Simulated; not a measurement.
CdO:

```
CELL_PARAMETERS angstrom
3.64389 0.00000 0.00000
-1.82195 3.15571 0.00000
0.00000 0.00000 5.72849
ATOMIC_POSITIONS crystal
Cd 0.33333 0.66667 0.99866
Cd 0.66667 0.33333 0.49866
O 0.33333 0.66667 0.38624
O 0.66667 0.33333 0.88624
```

Measurements of this composition are mostly on another form, of space group No. 225.

A run of the program on this cell left the log below. Logs are shortened: lines on timing, memory, paths and dates and some standing lists are left out, and cuts for length are marked.

```text
Warning: RAYON_NUM_THREADS=2 ignored (pool sized by the plan → 2); use --threads N
scf.n_extra_bands = 10 over 52 filled bands (N_el = 52.0): the run solves 62 bands
Engine: dft, aarch64-unknown-linux-gnu
Pseudopotentials: kind: paw_fr
Pseudopotential: Cd, paw_fr, valence charge 20, recommended cutoff 420 eV (normal), Cd.paw#standard-fr
Pseudopotential: O, paw_fr, valence charge 6, recommended cutoff 420 eV (normal), O.paw#standard-fr
Functional definition: PBE
  parameter kappa = 0.804
  parameter beta = 0.06672455060314922
  exchange = pbe_x(kappa = kappa, mu = beta*pi^2/3)
  correlation = pbe_c(beta = beta)
non-collinear run that drives no moment, with spin-orbit: no starting moment large enough to seed its density (crystal.atoms[].spin), no starting occupations that ask for one, no magnetisation constraint and no magnetic field, so the semilocal B_xc is pinned to zero
Crystal: 4 atoms, lattice volume = 65.872 Å³
[... 48 lines left out ...]
  E_vxc        = -629.580359  (∫ρ·V_xc dr)
  E_paw        = -8488.195820  (= ΣΔE_a)
  E_vpaw       = -1153.791234  (= ΣTr[D̂ρ^β])
  E_aug_tail   = 0.004788  (compensation charges beyond the density's cutoff)
  E_ewald      = -6194.743158
  E_smearing   = -0.001218  (= −TS)
  E_closure    = 0.000000  (closes the sum)
  Σ components = -17648.231372   (vs F -17648.231372, Δ=0.00e0)
--- Forces (eV/Å), atoms counted from 1 ---
  atom   1  Cd    -0.00000000    -0.00000000    -0.00666006
  atom   2  Cd    -0.00000000     0.00000000    -0.00666006
  atom   3  O      0.00000000     0.00000000     0.00665339
  atom   4  O     -0.00000000    -0.00000000     0.00665339
  max |Σ_I F_I| component: 1.33e-5 eV/Å
--- Stress (GPa, compression-positive) ---
        2.481176      -0.000000       0.000000
       -0.000000       2.481176       0.000000
        0.000000      -0.000000       2.437078
  P = ⅓ Tr σ = 2.4665 GPa (24.665 kbar)
--- Band table (eV; the first three rows and the last of 30) ---
  k-point 0: bands = ["-91.3921", "-91.3921", "-91.3918", "-91.3918", "-56.5275", "-56.5275", "-56.5254", "-56.5254", "-50.7259", "-50.7259", "-50.7203", "-50.7203", "-50.7134", "-50.7134", "-50.7119", "-50.7119", "-8.1026", "-8.1026", "-7.8156", "-7.8156", "1.5168", "1.5168", "1.6120", "1.6120", "1.6437", "1.6437", "1.9967", "1.9967", "2.1068", "2.1068", "2.4200", "2.4200", "2.5756", "2.5756", "2.6054", "2.6054", "2.9400", "2.9400", "3.1266", "3.1266", "4.8031", "4.8031", "8.0594", "8.0594", "8.1092", "8.1092", "8.5119", "8.5119", "8.6320", "8.6320", "8.7000", "8.7000", "8.7435", "8.7435", "12.7606", "12.7606", "15.3920", "15.3920", "20.1556", "20.1556", "20.5837", "20.5837"]
  k-point 1: bands = ["-91.3921", "-91.3921", "-91.3919", "-91.3919", "-56.5273", "-56.5273", "-56.5256", "-56.5256", "-50.7253", "-50.7253", "-50.7209", "-50.7209", "-50.7132", "-50.7132", "-50.7121", "-50.7121", "-8.0729", "-8.0729", "-7.8404", "-7.8404", "1.5224", "1.5224", "1.6248", "1.6248", "1.6294", "1.6294", "2.0029", "2.0029", "2.0413", "2.0413", "2.3536", "2.3536", "2.6011", "2.6011", "2.6436", "2.6436", "2.9136", "2.9136", "2.9186", "2.9186", "5.2691", "5.2691", "7.7680", "7.7680", "8.1227", "8.1227", "8.1700", "8.1700", "8.6411", "8.6411", "8.6820", "8.6820", "9.4892", "9.4892", "12.3814", "12.3814", "15.8181", "15.8181", "20.0303", "20.0303", "20.5609", "20.5609"]
  k-point 2: bands = ["-91.3920", "-91.3920", "-91.3919", "-91.3919", "-56.5268", "-56.5268", "-56.5261", "-56.5261", "-50.7239", "-50.7239", "-50.7222", "-50.7222", "-50.7129", "-50.7129", "-50.7124", "-50.7124", "-7.9972", "-7.9972", "-7.9082", "-7.9082", "1.5436", "1.5436", "1.5826", "1.5826", "1.7086", "1.7086", "1.8759", "1.8759", "2.0447", "2.0447", "2.1667", "2.1667", "2.6631", "2.6631", "2.7365", "2.7365", "2.7453", "2.7453", "2.8393", "2.8393", "6.1346", "6.1346", "6.9875", "6.9875", "8.2864", "8.2864", "8.3291", "8.3291", "8.4846", "8.4846", "8.5249", "8.5249", "10.5094", "10.5094", "11.5304", "11.5304", "16.8913", "16.8913", "18.4670", "18.4670", "20.2587", "20.2587"]
  k-point 29: bands = ["-91.3918", "-91.3918", "-91.3918", "-91.3918", "-56.5277", "-56.5276", "-56.5275", "-56.5275", "-50.7242", "-50.7242", "-50.7239", "-50.7238", "-50.7156", "-50.7156", "-50.7154", "-50.7154", "-7.7745", "-7.7722", "-7.7597", "-7.7589", "1.7202", "1.7593", "1.8714", "1.8956", "1.9781", "2.0228", "2.2223", "2.2433", "2.3638", "2.3741", "2.5099", "2.5676", "2.7133", "2.7286", "2.8268", "2.8428", "3.0377", "3.0639", "3.3072", "3.3308", "5.3117", "5.3200", "5.3945", "5.4025", "6.4105", "6.4191", "6.8820", "6.8923", "7.6469", "7.6712", "7.8094", "7.8217", "14.5579", "14.5604", "14.9884", "15.0012", "15.6125", "15.6145", "15.6528", "15.6609", "16.4678", "16.4954"]
```

Task: What input gives this log?

Result: Band structure with PBE, spin-orbit coupling, no magnetisation. The files as run (others can give the same):

input.yaml
```yaml
crystal:
  lattice:
    - [3.6438946123, 0.0, 0.0]
    - [-1.8219473062, 3.155705303, 0.0]
    - [0.0, 0.0, 5.72849411]
  atoms:
    - { symbol: Cd, position: [0.3333333333, 0.6666666667, 0.99866152] }
    - { symbol: Cd, position: [0.6666666667, 0.3333333333, 0.49866152] }
    - { symbol: O, position: [0.3333333333, 0.6666666667, 0.38623848] }
    - { symbol: O, position: [0.6666666667, 0.3333333333, 0.88623848] }
hamiltonian:
  xc: pbe
  pseudopotentials: { kind: paw_fr }
magnetization:
  noncollinear: true
  spin_orbit: true
kpoints:
  mp_grid: { grid: [8, 8, 5] }
  band_path:
    path:
      - [[0.0, 0.0, 0.0], [0.5, 0.0, 0.0], [0.3333333333, 0.3333333333, 0.0], [0.0, 0.0, 0.0], [0.0, 0.0, 0.5], [0.5, 0.0, 0.5], [0.3333333333, 0.3333333333, 0.5], [0.0, 0.0, 0.5]]
      - [[0.5, 0.0, 0.5], [0.5, 0.0, 0.0]]
      - [[0.3333333333, 0.3333333333, 0.0], [0.3333333333, 0.3333333333, 0.5]]
    npoints: 14
scf:
  occupations: { method: fermi_dirac, width: 0.05 }
  n_extra_bands: 10
output:
  forces: true
  stress: true
  eigenvalues: true
  fatbands: false
```

Potentials or basis: built-in PAW.
The run is started by
```sh
$ dft run input.yaml --threads 2 --pin off --max-ram 5632MiB --backend cpu --events-out ev --progress --plain --runs-dir out
```

Caveat: the pressure holds a Pulay correction of +0.4 GPa for the finite cutoff.

Time and hardware: the PBE band structure with spin-orbit coupling behind this (4 atoms in its input) needed 43 s of wall time on 2 threads of Arm Neoverse V2, with a peak memory of 0.73 GiB. The host was shared with other jobs. The program was a development build.
